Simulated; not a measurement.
# YbNi2 (Fd-3m): settings compared, part 2 of 2

The steps go on from the part before.

## Step 4: Band structure, LDA, non-collinear spin, ferromagnetic start, spin-orbit coupling

input.yaml

```yaml
crystal:
  lattice:
    - [0.0, 3.5495, 3.5495]
    - [3.5495, 0.0, 3.5495]
    - [3.5495, 3.5495, 0.0]
  atoms:
    - { symbol: Yb, position: [0.75, 0.75, 0.75], spin: 0.999, spin_axis: [0.577, 0.577, 0.577] }
    - { symbol: Yb, position: [0.5, 0.5, 0.5], spin: 0.999, spin_axis: [0.577, 0.577, 0.577] }
    - { symbol: Ni, position: [0.125, 0.625, 0.125], spin: 0.999, spin_axis: [0.577, 0.577, 0.577] }
    - { symbol: Ni, position: [0.125, 0.125, 0.625], spin: 0.999, spin_axis: [0.577, 0.577, 0.577] }
    - { symbol: Ni, position: [0.625, 0.125, 0.125], spin: 0.999, spin_axis: [0.577, 0.577, 0.577] }
    - { symbol: Ni, position: [0.125, 0.125, 0.125], spin: 0.999, spin_axis: [0.577, 0.577, 0.577] }
hamiltonian:
  xc: lda
  pseudopotentials: { kind: paw_fr }
magnetization:
  noncollinear: true
  spin_orbit: true
kpoints:
  mp_grid: { grid: [5, 5, 5] }
  band_path:
    path:
      - [[0.0, 0.0, 0.0], [0.5, 0.0, 0.5], [0.5, 0.25, 0.75], [0.375, 0.375, 0.75], [0.0, 0.0, 0.0], [0.5, 0.5, 0.5], [0.625, 0.25, 0.625], [0.5, 0.25, 0.75], [0.5, 0.5, 0.5], [0.375, 0.375, 0.75]]
      - [[0.625, 0.25, 0.625], [0.5, 0.0, 0.5]]
    npoints: 14
scf:
  occupations: { method: fermi_dirac, width: 0.05 }
  n_extra_bands: 15
output:
  forces: true
  stress: true
  eigenvalues: true
  fatbands: true
```

Potentials or basis: built-in PAW.

On the command line:

```
$ dft run input.yaml --threads 2 --pin off --max-ram 5632MiB --backend cpu --events-out ev --progress --plain --runs-dir out
```

Output:

```text
Warning: output.stress: scf.convergence.dr2_threshold = 1e-7 eV (the SCF's general default) is looser than the 6e-10 eV advised for a printed stress (1e-10 eV for each atom of the cell: 6). What an SCF threshold leaves in a stress goes as its square root, and in the free energy as the threshold itself, and one threshold admits the most on a small cell: of the crystals measured, under no hybrid functional and no lock of the moments, on runs that ended without the residual-converged pass, on stresses that held no estimate of that error, the worst erred by over 100 MPa in a component at 1e-7 eV an atom and by under 5 at 1e-10. Set scf.convergence.dr2_threshold to 6e-10 eV or tighter. The threshold is an SCF's pass mark: one that does not reach it within its budget of iterations ends unconverged, or closes short of it on a stop that the run arms, and scf.convergence.dr2_threshold's page says what that costs each kind of run
Warning: RAYON_NUM_THREADS=2 ignored (pool sized by the plan → 2); use --threads N
Yb: projections on atomic orbitals take those of the free atom [Kr 4d10] 4f14 5s2 5p6 5d0 6s2, of charge +0.00 (hamiltonian.pseudopotentials.projection_atoms); the dataset's partial waves leave at most 1.3e-4 of an orbital's norm unspanned inside its sphere
scf.n_extra_bands = 15 over 120 filled bands (N_el = 120.0): the run solves 135 bands
Engine: dft, x86_64-unknown-linux-gnu
Pseudopotentials: kind: paw_fr
Pseudopotential: Yb, paw_fr, valence charge 24, recommended cutoff 420 eV (normal), Yb.paw#standard-fr
[... 117 lines left out ...]
  max |Σ_I F_I| component: 2.31e-18 eV/Å
--- Stress (GPa, compression-positive) ---
      -10.264141       0.000057       0.000057
        0.000057     -10.264141       0.000057
        0.000057       0.000057     -10.264141
  P = ⅓ Tr σ = -10.2641 GPa (-102.641 kbar)
--- Band table (eV; the first three rows and the last of 19) ---
  k-point 0: bands = ["-84.9446", "-84.9446", "-84.9237", "-84.9237", "-84.9237", "-84.9237", "-84.9236", "-84.9236", "-47.2685", "-47.2685", "-47.2646", "-47.2646", "-47.2645", "-47.2645", "-47.2104", "-47.2104", "-45.1247", "-45.1247", "-45.0883", "-45.0883", "-45.0630", "-45.0630", "-45.0630", "-45.0630", "-44.9967", "-44.9967", "-44.9966", "-44.9966", "-44.9914", "-44.9914", "-44.9914", "-44.9914", "-34.3308", "-34.3307", "-34.2077", "-34.2077", "-11.2803", "-11.2803", "-10.9536", "-10.9536", "-5.1823", "-5.1823", "-5.1823", "-5.1823", "-4.6126", "-4.6126", "-4.6125", "-4.6125", "9.5966", "9.5966", "13.4344", "13.4344", "13.7512", "13.7512", "13.7813", "13.7813", "13.7813", "13.7813", "14.7078", "14.7078", "14.7238", "14.7238", "14.7239", "14.7239", "14.8299", "14.8299", "14.8299", "14.8299", "15.4857", "15.4858", "15.4951", "15.4951", "15.4994", "15.4994", "15.4994", "15.4994", "15.5055", "15.5055", "15.5055", "15.5055", "16.1417", "16.1417", "16.1417", "16.1417", "16.1920", "16.1920", "16.2280", "16.2280", "16.2280", "16.2280", "16.3259", "16.3259", "16.3735", "16.3735", "16.3735", "16.3735", "16.7946", "16.7946", "16.8205", "16.8205", "16.8205", "16.8205", "16.8250", "16.8250", "16.8823", "16.8823", "16.8892", "16.8892", "16.8892", "16.8892", "16.9228", "16.9228", "16.9828", "16.9828", "16.9829", "16.9829", "17.1699", "17.1699", "17.2236", "17.2236", "17.2236", "17.2236", "17.3759", "17.3759", "17.7133", "17.7133", "17.7133", "17.7133", "18.0663", "18.0663", "19.5145", "19.5145", "19.6778", "19.6778", "19.6778"]
  k-point 1: bands = ["-84.9431", "-84.9431", "-84.9251", "-84.9251", "-84.9237", "-84.9237", "-84.9237", "-84.9236", "-47.2674", "-47.2674", "-47.2645", "-47.2645", "-47.2613", "-47.2613", "-47.2141", "-47.2141", "-45.1196", "-45.1196", "-45.0855", "-45.0855", "-45.0630", "-45.0630", "-45.0574", "-45.0574", "-45.0015", "-45.0015", "-45.0012", "-45.0012", "-44.9953", "-44.9953", "-44.9925", "-44.9925", "-34.3221", "-34.3221", "-34.2163", "-34.2163", "-11.2595", "-11.2595", "-10.9801", "-10.9801", "-5.2080", "-5.2079", "-5.1310", "-5.1310", "-4.6683", "-4.6683", "-4.5849", "-4.5849", "10.0633", "10.0633", "13.4787", "13.4787", "13.8101", "13.8101", "13.8351", "13.8351", "13.8686", "13.8686", "14.5358", "14.5358", "14.7440", "14.7440", "14.7583", "14.7583", "14.8330", "14.8330", "14.8528", "14.8528", "15.4738", "15.4738", "15.4836", "15.4836", "15.4872", "15.4872", "15.5009", "15.5009", "15.5047", "15.5047", "15.5134", "15.5134", "15.8495", "15.8495", "15.9022", "15.9022", "15.9733", "15.9733", "16.0444", "16.0444", "16.0511", "16.0511", "16.1871", "16.1871", "16.2685", "16.2685", "16.3374", "16.3374", "16.3721", "16.3721", "16.5386", "16.5386", "16.6196", "16.6196", "16.7886", "16.7886", "16.8259", "16.8259", "16.8265", "16.8265", "16.8775", "16.8776", "16.9059", "16.9059", "16.9354", "16.9354", "16.9603", "16.9603", "16.9904", "16.9904", "17.2048", "17.2048", "17.6541", "17.6541", "17.7059", "17.7059", "17.7859", "17.7859", "18.1151", "18.1151", "18.2710", "18.2710", "19.4903", "19.4903", "19.6187", "19.6187", "20.7076"]
  k-point 2: bands = ["-84.9401", "-84.9401", "-84.9282", "-84.9282", "-84.9237", "-84.9237", "-84.9237", "-84.9236", "-47.2667", "-47.2667", "-47.2644", "-47.2644", "-47.2530", "-47.2530", "-47.2221", "-47.2221", "-45.1124", "-45.1124", "-45.0759", "-45.0759", "-45.0627", "-45.0627", "-45.0444", "-45.0444", "-45.0193", "-45.0193", "-45.0139", "-45.0139", "-44.9959", "-44.9959", "-44.9930", "-44.9930", "-34.3039", "-34.3038", "-34.2345", "-34.2345", "-11.2149", "-11.2148", "-11.0340", "-11.0340", "-5.2449", "-5.2449", "-5.0180", "-5.0180", "-4.7867", "-4.7867", "-4.5447", "-4.5447", "11.2739", "11.2739", "12.8925", "12.8925", "13.9119", "13.9119", "13.9551", "13.9551", "14.0429", "14.0429", "14.3183", "14.3183", "14.8446", "14.8446", "14.8527", "14.8527", "15.0202", "15.0202", "15.0215", "15.0215", "15.1300", "15.1300", "15.2711", "15.2711", "15.3728", "15.3728", "15.3948", "15.3948", "15.4620", "15.4620", "15.4925", "15.4925", "15.4940", "15.4940", "15.5169", "15.5169", "15.5760", "15.5760", "15.5822", "15.5822", "15.6523", "15.6523", "15.6981", "15.6981", "16.1616", "16.1616", "16.2383", "16.2383", "16.3183", "16.3183", "16.3981", "16.3981", "16.4773", "16.4773", "16.7322", "16.7323", "16.8010", "16.8010", "16.8260", "16.8260", "16.8812", "16.8812", "16.9156", "16.9156", "16.9411", "16.9411", "16.9484", "16.9484", "16.9645", "16.9645", "17.2044", "17.2045", "18.0790", "18.0790", "18.4702", "18.4702", "18.5387", "18.5387", "18.5962", "18.5962", "18.7431", "18.7431", "19.3863", "19.3863", "19.6275", "19.6275", "20.4390"]
  k-point 18: bands = ["-84.9382", "-84.9381", "-84.9301", "-84.9301", "-84.9237", "-84.9237", "-84.9237", "-84.9236", "-47.2662", "-47.2662", "-47.2644", "-47.2644", "-47.2481", "-47.2481", "-47.2271", "-47.2271", "-45.1075", "-45.1075", "-45.0734", "-45.0734", "-45.0631", "-45.0631", "-45.0367", "-45.0367", "-45.0279", "-45.0279", "-45.0137", "-45.0137", "-45.0001", "-45.0001", "-44.9957", "-44.9957", "-34.2927", "-34.2927", "-34.2456", "-34.2456", "-11.1875", "-11.1875", "-11.0650", "-11.0650", "-5.2569", "-5.2569", "-4.9463", "-4.9463", "-4.8541", "-4.8541", "-4.5373", "-4.5373", "11.9334", "11.9334", "12.7807", "12.7807", "13.7684", "13.7684", "14.0063", "14.0063", "14.0771", "14.0772", "14.4891", "14.4891", "14.7371", "14.7371", "14.8687", "14.8687", "14.9513", "14.9513", "14.9911", "14.9911", "15.0598", "15.0598", "15.1204", "15.1204", "15.2524", "15.2524", "15.3697", "15.3697", "15.4389", "15.4389", "15.4615", "15.4615", "15.5069", "15.5069", "15.5325", "15.5326", "15.5688", "15.5688", "15.6031", "15.6032", "15.6072", "15.6072", "15.7296", "15.7296", "16.0622", "16.0622", "16.1144", "16.1144", "16.2111", "16.2111", "16.3011", "16.3011", "16.4510", "16.4510", "16.7450", "16.7450", "16.7880", "16.7880", "16.8309", "16.8309", "16.8861", "16.8861", "16.9072", "16.9072", "16.9323", "16.9323", "16.9389", "16.9389", "16.9584", "16.9584", "16.9815", "16.9815", "17.1921", "17.1922", "18.3904", "18.3904", "18.5182", "18.5182", "19.2623", "19.2623", "19.4247", "19.4247", "19.6635", "19.6635", "20.0927", "20.0927", "20.7886"]
```

Wall time 12 min (2 threads of Intel Xeon at 2.50GHz (Skylake/Cascade Lake), shared host); peak memory 1.9 GiB.

Results:

| Quantity | Value |
| --- | --- |
| Free energy | -50248.9949 eV |
| Pressure | -10.3 GPa |
| Band gap on the k mesh | none (metal or under the smearing width) |
| Net moment | 0.00 μB per cell |
| Absolute moment | 0.00 μB per cell |

Levels at the corners of the path, in eV from the Fermi level:
| point | band 117 | band 118 | band 119 | band 120 | band 121 | band 122 | band 123 | band 124 |
| --- | --- | --- | --- | --- | --- | --- | --- | --- |
| Γ | 0.07 | 0.07 | 0.12 | 0.12 | 0.12 | 0.12 | 0.27 | 0.27 |
| X | -0.17 | -0.17 | -0.17 | -0.17 | 0.31 | 0.31 | 0.31 | 0.31 |
| W | -0.17 | -0.17 | -0.13 | -0.13 | 0.11 | 0.11 | 0.12 | 0.12 |
| K | -0.16 | -0.16 | -0.15 | -0.15 | -0.06 | -0.06 | 0.71 | 0.71 |
| Γ | 0.07 | 0.07 | 0.12 | 0.12 | 0.12 | 0.12 | 0.27 | 0.27 |
| L | -0.13 | -0.13 | 0.10 | 0.10 | 1.15 | 1.15 | 1.45 | 1.45 |
| U | -0.16 | -0.16 | -0.15 | -0.15 | -0.06 | -0.06 | 0.71 | 0.71 |
| W | -0.17 | -0.17 | -0.13 | -0.13 | 0.11 | 0.11 | 0.12 | 0.12 |
| L | -0.13 | -0.13 | 0.10 | 0.10 | 1.15 | 1.15 | 1.45 | 1.45 |
| K | -0.16 | -0.16 | -0.15 | -0.15 | -0.06 | -0.06 | 0.71 | 0.71 |
| U | -0.16 | -0.16 | -0.15 | -0.15 | -0.06 | -0.06 | 0.71 | 0.71 |
| X | -0.17 | -0.17 | -0.17 | -0.17 | 0.31 | 0.31 | 0.31 | 0.31 |

Moments on the atoms (μB; x, y, z):
```
Yb  0.00 0.00 0.00
Yb  0.00 0.00 0.00
Ni  0.00 0.00 0.00
Ni  0.00 0.00 0.00
Ni  0.00 0.00 0.00
Ni  0.00 0.00 0.00
```

Caveat: without U or exact exchange the f levels are misplaced, which can close gaps and shift moments and volumes; the PAW data sets come from PBE, with cores solved anew for the run's functional, which leaves a small shift of forces and pressure; the starting moments weren't kept; the thresholds are loose for stress.

## Step 5: Summary

```tsv
level	spin	k mesh	gap on the mesh (eV)	pressure (GPa)	moment (μB)
revPBE	collinear, ferromagnetic start	7 × 7 × 7	none	5.0	0.20
PBEsol	collinear, ferromagnetic start	7 × 7 × 7	none	-4.7	0.00
LDA	non-collinear, ferromagnetic start, SOC	5 × 5 × 5	none	-10.3	0.00
```

Alike in all rows: task band structure; potentials or basis built-in PAW; cell as given; cutoff (eV) 420; smearing fermi-dirac 0.05 eV.

The pressure there spans -10.3 GPa (LDA) to 5.0 GPa (revPBE); a positive pressure means that this level wants a larger cell, a negative one a smaller.

Caveats: without U or exact exchange the f levels are misplaced, which can close gaps and shift moments and volumes; the PAW data sets come from PBE, with cores solved anew for the run's functional, which leaves a small shift of forces and pressure; the starting moments weren't kept; spin-orbit coupling is left out, which moves the levels of the heavy elements (some runs); the thresholds are loose for stress (some runs).

Total energies depend on the potentials used, so only differences within one code and one set of settings carry meaning.
